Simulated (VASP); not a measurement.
# InHO2 (Pmn2_1) in VASP: single point with PBE

Aim: the single point of InHO2 with PBE.

Everything below comes from runs of VASP 6.6.1. Logs are shortened: lines on timing, memory, paths and dates and some standing lists are left out, and cuts for length are marked.

### 1 Starting point

It takes space group Pmn2_1 (No. 31, orthorhombic). Conventional cell: a = 3.270 Å, b = 4.560 Å, c = 5.260 Å, α = 90.00°, β = 90.00°, γ = 90.00°. Around In (site symmetry m) lie 6 O at 2.14 to 2.22 Å. Around H (site symmetry m) lie 1 O at 1.08 Å. O (site symmetry m) is surrounded by 1 H at 1.08 Å. Around O (site symmetry m) lie 1 H at 1.47 Å.

### 2 Single point, PBE

INCAR

```
ALGO = Normal
EDIFF = 1E-6
ENCUT = 520
GGA = PE
ISIF = 2
ISMEAR = 0
LASPH = T
LCHARG = F
LREAL = F
LWAVE = F
NBANDS = 36
NELM = 100
PREC = Accurate
SIGMA = 0.01
```

KPOINTS

```
k-points
0
Gamma
  5 4 3
```

POSCAR

```
InHO2
1.0
    3.2700000000      0.0000000000      0.0000000000
    0.0000000000      4.5600000000      0.0000000000
    0.0000000000      0.0000000000      5.2600000000
In H O
2 2 4
Direct
    0.0000000000      0.7356200000      0.0000000000
    0.5000000000      0.2643800000      0.5000000000
    0.0000000000      0.7870000000      0.4800000000
    0.5000000000      0.2130000000      0.9800000000
    0.0000000000      0.9820000000      0.3640000000
    0.5000000000      0.0180000000      0.8640000000
    0.0000000000      0.5220000000      0.6380000000
    0.5000000000      0.4780000000      0.1380000000
```

Potentials or basis: VASP PAW PBE potentials, release 64 (In_d, H, O).

On the command line:

```sh
> cat potpaw_PBE.64/In_d/POTCAR potpaw_PBE.64/H/POTCAR potpaw_PBE.64/O/POTCAR > POTCAR
> mpirun -np 1 vasp_std > vasp.out
```

OUTCAR:

```text
EDIFF = 1E-6
   ENCUT = 520
   GGA = PE
   ISIF = 2
   ISMEAR = 0
   LASPH = T
   LREAL = F
   NELM = 100
   PREC = Accurate

 ion  position               nearest neighbor table
   1  0.000  0.736  0.000-   7 2.14   8 2.14   8 2.14   6 2.20   6 2.20   5 2.22   2 3.77   2 3.77
                             2 3.77   2 3.77   2 3.92   2 3.92   2 3.92   2 3.92
   2  0.500  0.264  0.500-   8 2.14   7 2.14   7 2.14   5 2.20   5 2.20   6 2.22   1 3.77   1 3.77
                             1 3.77   1 3.77   1 3.92   1 3.92   1 3.92   1 3.92
   3  0.000  0.787  0.480-   5 1.08
   4  0.500  0.213  0.980-   6 1.08
   5  0.000  0.982  0.364-   3 1.08   2 2.20   2 2.20   1 2.22
   6  0.500  0.018  0.864-   4 1.08   1 2.20   1 2.20   2 2.22
   7  0.000  0.522  0.638-   1 2.14   2 2.14   2 2.14
   8  0.500  0.478  0.138-   2 2.14   1 2.14   1 2.14

  LATTYP: Found a simple orthorhombic cell.
 ALAT       =     3.2700000000
 B/A-ratio  =     1.3944954128
 C/A-ratio  =     1.6085626911

  Lattice vectors:

 A1 = (   3.2700000000,   0.0000000000,   0.0000000000)
 A2 = (   0.0000000000,   4.5600000000,   0.0000000000)
 A3 = (   0.0000000000,   0.0000000000,   5.2600000000)

Analysis of symmetry for initial positions (statically):
=====================================================================
 Subroutine PRICEL returns:
 Original cell was already a primitive cell.

 Routine SETGRP: Setting up the symmetry group for a
 simple orthorhombic supercell.

 Subroutine GETGRP returns: Found  4 space group operations
 (whereof  2 operations were pure point group operations)
 out of a pool of  8 trial point group operations.

The static configuration has the point symmetry C_1h.
 The point group associated with its full space group is C_2v.

Analysis of symmetry for dynamics (positions and initial velocities):
=====================================================================
 Subroutine PRICEL returns:
 Original cell was already a primitive cell.

 Routine SETGRP: Setting up the symmetry group for a
 simple orthorhombic supercell.

 Subroutine GETGRP returns: Found  4 space group operations
 (whereof  2 operations were pure point group operations)
 out of a pool of  8 trial point group operations.

The dynamic configuration has the point symmetry C_1h.
 The point group associated with its full space group is C_2v.

 Subroutine INISYM returns: Found  4 space group operations
 (whereof  2 operations are pure point group operations),
 and found     1 'primitive' translations

----------------------------------------------------------------------------------------

                                     Primitive cell

  volume of cell :      78.4329

  direct lattice vectors                    reciprocal lattice vectors
     3.270000000  0.000000000  0.000000000     0.305810398  0.000000000  0.000000000
     0.000000000  4.560000000  0.000000000     0.000000000  0.219298246  0.000000000
     0.000000000  0.000000000  5.260000000     0.000000000  0.000000000  0.190114068

  length of vectors
     3.270000000  4.560000000  5.260000000     0.305810398  0.219298246  0.190114068

  position of ions in fractional coordinates (direct lattice)
     0.000000000  0.735620000  0.000000000
     0.500000000  0.264380000  0.500000000
     0.000000000  0.787000000  0.480000000
     0.500000000  0.213000000  0.980000000
     0.000000000  0.982000000  0.364000000
     0.500000000  0.018000000  0.864000000
     0.000000000  0.522000000  0.638000000
     0.500000000  0.478000000  0.138000000

  ion indices of the primitive-cell ions
   primitive index   ion index
                 1           1
                 2           2
                 3           3
                 4           4
                 5           5
                 6           6
                 7           7
                 8           8

----------------------------------------------------------------------------------------

 KPOINTS: k-points

Automatic generation of k-mesh.
 Grid dimensions read from file:
 generate k-points for:    5    4    3

 Generating k-lattice:

  Cartesian coordinates                     Fractional coordinates (reciprocal lattice)
     0.061162080  0.000000000  0.000000000     0.200000000  0.000000000  0.000000000
     0.000000000  0.054824561  0.000000000     0.000000000  0.250000000  0.000000000
     0.000000000  0.000000000  0.063371356     0.000000000  0.000000000  0.333333333

  Length of vectors
     0.061162080  0.054824561  0.063371356

  Shift w.r.t. Gamma in fractional coordinates (k-lattice)
     0.000000000  0.000000000  0.000000000

 Subroutine IBZKPT returns following result:
 ===========================================

 Found     18 irreducible k-points:

 Following reciprocal coordinates:
            Coordinates               Weight
  0.000000  0.000000  0.000000      1.000000
  0.200000  0.000000  0.000000      2.000000
  0.400000  0.000000  0.000000      2.000000
  0.000000  0.250000  0.000000      2.000000
  0.200000  0.250000  0.000000      4.000000
  0.400000  0.250000  0.000000      4.000000
[... 10 lines left out ...]
  0.200000  0.500000  0.333333      4.000000
  0.400000  0.500000  0.333333      4.000000
   k-points           NKPTS =     18   k-points in BZ     NKDIM =     18   number of bands    NBANDS=     36
   number of dos      NEDOS =    301   number of ions     NIONS =      8
   total plane-waves  NPLWV =  34560
   dimension x,y,z NGX =    24 NGY =   36 NGZ =   40
   dimension x,y,z NGXF=    48 NGYF=   72 NGZF=   80
   ions per type =               2   2   4
   NGX,Y,Z   is equivalent  to a cutoff of  12.20, 13.12, 12.64 a.u.
   NGXF,Y,Z  is equivalent  to a cutoff of  24.40, 26.25, 25.28 a.u.
 SYSTEM =  unknown system
   PREC   = accura    normal or accurate (medium, high low for compatibility)
   ISTART =      0    job   : 0-new  1-cont  2-samecut
   ICHARG =      2    charge: 1-file 2-atom 10-const
   ISPIN  =      1    spin polarized calculation?
   LNONCOLLINEAR =      F non collinear calculations
   LSORBIT =      F    spin-orbit coupling
   LASPH  =      T    aspherical Exc in radial PAW
   ENCUT  =  520.0 eV  38.22 Ry    6.18 a.u.   6.08  8.48  9.78*2*pi/ulx,y,z
   NELM   =    100;   NELMIN=  2; NELMDL= -5     # of ELM steps
   EDIFF  = 0.1E-05   stopping-criterion for ELM
   LREAL  =      F    real-space projection
   EDIFFG = 0.1E-04   stopping-criterion for IOM
   NSW    =      0    number of steps for IOM
   IBRION =     -1    ionic relax: 0-MD 1-quasi-New 2-CG
   NFREE  =      0    steps in history (QN), initial steepest desc. (CG)
   ISIF   =      2    stress and relaxation
   ISYM   =      2    0-nonsym 1-usesym 2-fastsym
   POTIM  = 0.5000    time-step for ionic-motion
   TEBEG  =    0.0;   TEEND  =   0.0 temperature during run
   PSTRESS=    0.0 pullay stress
   NELECT =      52.0000    total number of electrons
   NUPDOWN=      -1.0000    fix difference up-down
   EMIN   =  10.00;   EMAX   =-10.00  energy-range for DOS
   EFERMI =   0.00;   METHOD = LEGACY
   ISMEAR =     0;   SIGMA  =   0.01  broadening in eV -4-tet -1-fermi 0-gaus
   EFERMI_NEDOS =   21; number of points for ismear=-14 and -15
   IALGO  =     38    algorithm
   IMIX   =      4    mixing-type and parameters
     AMIX     =   0.40;   BMIX     =  1.00
     AMIX_MAG =   1.60;   BMIX_MAG =  1.00
  volume/ion in A,a.u.               =       9.80        66.16
  Fermi-wavevector in a.u.,A,eV,Ry     =   1.427501  2.697586 27.725406  2.037760
  Thomas-Fermi vector in A             =   2.547664
   LORBIT       =      0    0 simple, 1 ext, 2 COOP (PROOUT), +10 PAW based schemes
   GGA     = PE    functional components
   LHFCALC =     F    Hartree Fock is set to
   AEXX    =    0.0000 exact exchange contribution
   IVDW    =     0    specifies the selected vdW correction
   LEPSILON=     F    determine dielectric tensor
   LRPA    =     F    only Hartree local field effects (RPA)
 non-spin polarized calculation
 Gauss-broadening in eV      SIGMA  =   0.01
  energy-cutoff  :      520.00
  volume of cell :       78.43
 maximum number of plane-waves:      2130
   NGX = 13   NGY = 17   NGZ = 19

 number of electron      51.9999987 magnetization

 Free energy of the ion-electron system (eV)
  ---------------------------------------------------
  ext. energy  EPLUGINS =         0.00000000
  ---------------------------------------------------
  free energy    TOTEN  =       -42.65618978 eV

  energy without entropy =      -42.65618978  energy(sigma->0) =      -42.65618978

 E-fermi :   4.6075     XC(G=0): -10.9872

 val. band max:        4.5557090230   @ k =   0.0000   0.0000   0.0000
 cond. band min:       6.7195954769   @ k =   0.0000   0.0000   0.0000
 fundamental gap:      2.1638864539
 Fermi energy:         4.6074998397

 k-point     1 :       0.0000    0.0000    0.0000
  band No.  band energies     occupation
      1     -13.9835      2.00000
      2     -13.3400      2.00000
      3     -11.6415      2.00000
      4     -11.6182      2.00000
      5      -7.8036      2.00000
      6      -7.5669      2.00000
[... 28 lines left out ...]
     35      17.3080      0.00000
     36      17.3813      0.00000

 k-point     2 :       0.2000    0.0000    0.0000
  band No.  band energies     occupation
      1     -13.8164      2.00000
      2     -13.2955      2.00000
      3     -11.7373      2.00000
      4     -11.7345      2.00000
      5      -7.6655      2.00000
      6      -7.4804      2.00000
[... 28 lines left out ...]
     35      16.8304      0.00000
     36      17.0980      0.00000
[... 583 lines left out ...]
     35      17.0756      0.00000
     36      17.0941      0.00000

 k-point    18 :       0.4000    0.5000    0.3333
  band No.  band energies     occupation
      1     -13.3878      2.00000
      2     -13.3404      2.00000
      3     -11.8616      2.00000
      4     -11.8320      2.00000
      5      -7.4256      2.00000
      6      -7.4246      2.00000
[... 28 lines left out ...]
     35      17.2817      0.00000
     36      17.3101      0.00000

------------------------ aborting loop because EDIFF is reached ----------------------------------------

  FORCE on cell =-STRESS in cart. coord.  units (eV):
  Direction    XX          YY          ZZ          XY          YZ          ZX
  --------------------------------------------------------------------------------------
  -------------------------------------------------------------------------------------
  Total        4.8474493      2.8716703      4.0148653      0.0000000      0.0000000      0.0000000
  in kB       99.0205918     58.6606432     82.0130987      0.0000000      0.0000000      0.0000000
  external PRESSURE =      79.8981112 kB  Pullay stress =       0.0000000 kB

 VOLUME and BASIS-vectors are now :
 -----------------------------------------------------------------------------
  energy-cutoff  :      520.00
  volume of cell :       78.43
      direct lattice vectors                 reciprocal lattice vectors
     3.270000000  0.000000000  0.000000000     0.305810398  0.000000000  0.000000000
     0.000000000  4.560000000  0.000000000     0.000000000  0.219298246  0.000000000
     0.000000000  0.000000000  5.260000000     0.000000000  0.000000000  0.190114068

 POSITION                                       TOTAL-FORCE (eV/Angst)
 -----------------------------------------------------------------------------------
      0.00000      3.35443      0.00000         0.000000     -0.153596     -0.008355
      1.63500      1.20557      2.63000         0.000000      0.153596     -0.008355
      0.00000      3.58872      2.52480         0.000000      0.289213     -0.038236
      1.63500      0.97128      5.15480         0.000000     -0.289213     -0.038236
      0.00000      4.47792      1.91464         0.000000     -0.680903      0.245731
      1.63500      0.08208      4.54464         0.000000      0.680903      0.245731
      0.00000      2.38032      3.35588         0.000000      0.315024     -0.199140
      1.63500      2.17968      0.72588         0.000000     -0.315024     -0.199140
 -----------------------------------------------------------------------------------
    total drift:                                0.000000     -0.000000      0.000123

  FREE ENERGIE OF THE ION-ELECTRON SYSTEM (eV)
  ---------------------------------------------------
  free  energy   TOTEN  =       -42.6561897768 eV

  energy  without entropy=      -42.6561897768  energy(sigma->0) =      -42.65618978
```

Run time: 41 s. Hardware: 1 thread of AMD EPYC 7R13 (Zen 3), shared host; peak memory 0.16 GiB.

What came out:

| Item | Value |
| --- | --- |
| Free energy | -42.6562 eV |
| Pressure | 8.0 GPa |
| Largest force | 0.724 eV/Å |
| Band gap on the k mesh | 2.16 eV, direct |

Forces on the atoms (eV/Å):
```
In   0.000 -0.154 -0.008
In   0.000  0.154 -0.008
H    0.000  0.289 -0.038
H    0.000 -0.289 -0.038
O    0.000 -0.681  0.246
O    0.000  0.681  0.246
O    0.000  0.315 -0.199
O    0.000 -0.315 -0.199
```

Stress tensor (GPa, compression positive):
```
9.90 0.00 0.00
0.00 5.87 0.00
0.00 0.00 8.20
```

Levels at points of the mesh, in eV from the valence-band top:
```
           k point  band 24  band 25  band 26  band 27  band 28  band 29
(0.00, 0.00, 0.00)    -0.03    -0.02     0.00     2.16     7.08     7.25
(0.00, 0.50, 0.00)    -0.45    -0.28    -0.15     4.82     5.01     7.09
```

Caveat: spin-orbit coupling is left out, which moves the levels of the heavy elements.
